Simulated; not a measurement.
# KF: what the functional changes

How much do pressure and electronic structure of KF hang on the functional? The cell is held and solved under PBEsol, r²SCAN, PBE. Some runs scale the volume too.

Program: an electronic-structure code. Level of theory: DFT, scalar-relativistic, functionals as named in each step. These are calculated values, not measurements.

### Step 1. The structure to begin with

The structure is cubic, space group Pm-3m (No. 221). The conventional cell has a = 3.259 Å, b = 3.259 Å, c = 3.259 Å, α = 90.00°, β = 90.00°, γ = 90.00°. Around K (site symmetry m-3m) lie 8 F at 2.82 Å. F (site symmetry m-3m) has 8 K at 2.82 Å as nearest neighbours.

Coordinates:

```cif
data_structure
_symmetry_space_group_name_H-M 'Pm-3m'
_symmetry_Int_Tables_number 221
_cell_length_a 3.2590
_cell_length_b 3.2590
_cell_length_c 3.2590
_cell_angle_alpha 90.000
_cell_angle_beta 90.000
_cell_angle_gamma 90.000
_cell_volume 34.61
loop_
_atom_site_label
_atom_site_type_symbol
_atom_site_symmetry_multiplicity
_atom_site_Wyckoff_symbol
_atom_site_fract_x
_atom_site_fract_y
_atom_site_fract_z
_atom_site_occupancy
K1 K 1 a 0.00000 0.00000 0.00000 1
F1 F 1 b 0.50000 0.50000 0.50000 1
```

The file gives the conventional cell by its symmetry; the runs use the cell typed in the input.

Atoms are numbered in the order of the input: K1, F2.

### Step 2. PBEsol, LAPW

Contents of input.yaml:

```yaml
crystal:
  lattice:
    - [3.258955, 0.0, 0.0]
    - [0.0, 3.258955, 0.0]
    - [0.0, 0.0, 3.258955]
  atoms:
    - { symbol: K, position: [0.0, 0.0, 0.0] }
    - { symbol: F, position: [0.5, 0.5, 0.5] }
kpoints:
  mp_grid: { grid: [9, 9, 9] }
  band_path:
    path:
      - [0.0, 0.0, 0.0]
      - [0.0, 0.5, 0.0]
      - [0.5, 0.5, 0.0]
      - [0.0, 0.0, 0.0]
      - [0.5, 0.5, 0.5]
      - [0.0, 0.5, 0.0]
      - [0.5, 0.5, 0.5]
      - [0.5, 0.5, 0.0]
    npoints: 5
scf:
  occupations: { method: fermi_dirac, width: 0.02 }
hamiltonian:
  xc: pbesol
  pseudopotentials: { kind: all_electron, lapw: { basis_error: 0.0005 } }
output:
  forces: true
  stress: true
  eigenvalues: true
```

### Step 3. PBEsol, PAW

Edit input.yaml of step 2 so:

```diff
@@ -25,3 +25,3 @@
   xc: pbesol
-  pseudopotentials: { kind: all_electron, lapw: { basis_error: 0.0005 } }
+  pseudopotentials: { kind: paw }
 output:
@@ -30 +30,2 @@
   eigenvalues: true
+  efg: { contact_densities: true }
```

### Step 4. r²SCAN, LAPW

Edit input.yaml of step 3 so:

```diff
@@ -24,4 +24,4 @@
 hamiltonian:
-  xc: pbesol
-  pseudopotentials: { kind: paw }
+  xc: r2scan
+  pseudopotentials: { kind: all_electron, lapw: { basis_error: 0.0005 } }
 output:
@@ -30,2 +30 @@
   eigenvalues: true
-  efg: { contact_densities: true }
```

### Step 5. r²SCAN, PAW

Edit input.yaml of step 4 so:

```diff
@@ -25,3 +25,3 @@
   xc: r2scan
-  pseudopotentials: { kind: all_electron, lapw: { basis_error: 0.0005 } }
+  pseudopotentials: { kind: paw }
 output:
@@ -30 +30,2 @@
   eigenvalues: true
+  efg: { contact_densities: true }
```

### Step 6. PBE, LAPW

Edit input.yaml of step 5 so:

```diff
@@ -24,4 +24,4 @@
 hamiltonian:
-  xc: r2scan
-  pseudopotentials: { kind: paw }
+  xc: pbe
+  pseudopotentials: { kind: all_electron, lapw: { basis_error: 0.0005 } }
 output:
@@ -30,2 +30 @@
   eigenvalues: true
-  efg: { contact_densities: true }
```

### Step 7. PBE, PAW

Edit input.yaml of step 6 so:

```diff
@@ -25,3 +25,3 @@
   xc: pbe
-  pseudopotentials: { kind: all_electron, lapw: { basis_error: 0.0005 } }
+  pseudopotentials: { kind: paw }
 output:
@@ -30 +30,2 @@
   eigenvalues: true
+  efg: { contact_densities: true }
```

### Step 8. PBE, LAPW, volume × 1.04

Contents of input.yaml:

```yaml
crystal:
  lattice:
    - [3.3018409049, 0.0, 0.0]
    - [0.0, 3.3018409049, 0.0]
    - [0.0, 0.0, 3.3018409049]
  atoms:
    - { symbol: K, position: [0.0, 0.0, 0.0] }
    - { symbol: F, position: [0.5, 0.5, 0.5] }
kpoints:
  mp_grid: { grid: [9, 9, 9] }
scf:
  occupations: { method: fermi_dirac, width: 0.02 }
hamiltonian:
  xc: pbe
  pseudopotentials: { kind: all_electron, lapw: { basis_error: 0.0005 } }
output:
  forces: true
  stress: true
  eigenvalues: true
```

### Step 9. PBE, PAW, volume × 1.04

Edit input.yaml of step 8 so:

```diff
@@ -14,3 +14,3 @@
   xc: pbe
-  pseudopotentials: { kind: all_electron, lapw: { basis_error: 0.0005 } }
+  pseudopotentials: { kind: paw }
 output:
@@ -19 +19,2 @@
   eigenvalues: true
+  efg: { contact_densities: true }
```

(Steps that only read results are left out.)

**Question.** What will these runs give? Wanted: pressure, r²SCAN; pressure, PBEsol; pressure, PBE; pressure, PBE, LAPW, volume × 1.04; gap, r²SCAN; gap, PBEsol; gap, PBE.

As calculated:

| quantity | value |
| --- | --- |
| pressure, r²SCAN (LAPW) | -2.65 GPa |
| pressure, PBEsol (LAPW) | -2.48 GPa |
| pressure, PBE (LAPW) | -0.01 GPa |
| pressure, PBE, LAPW, volume × 1.04 | -1.18 GPa |
| gap, r²SCAN | 7.15 eV |
| gap, PBEsol | 6.11 eV |
| gap, PBE | 6.27 eV |

What this shows: LAPW pressures run r²SCAN (-2.7 GPa) < PBEsol (-2.5 GPa) < PBE (0.0 GPa); a lower pressure means a smaller equilibrium volume. Gaps: PBEsol 6.11, PBE 6.27, r²SCAN 7.15 eV. These are Kohn-Sham gaps; semilocal ones mostly lie below the measured gap. A straight line through the two PBE volumes puts zero pressure near 17.30 Å³/atom. Over the pairs set side by side here (PBEsol, r²SCAN, PBE, PBE), PAW stays within 0.02 GPa of LAPW.

Timing: 8 timed runs behind this (inputs of 2 atoms) needed 1.9 to 8.7 s of wall time each (median 4.7 s), on one thread (processor not recorded). The program was a development build.
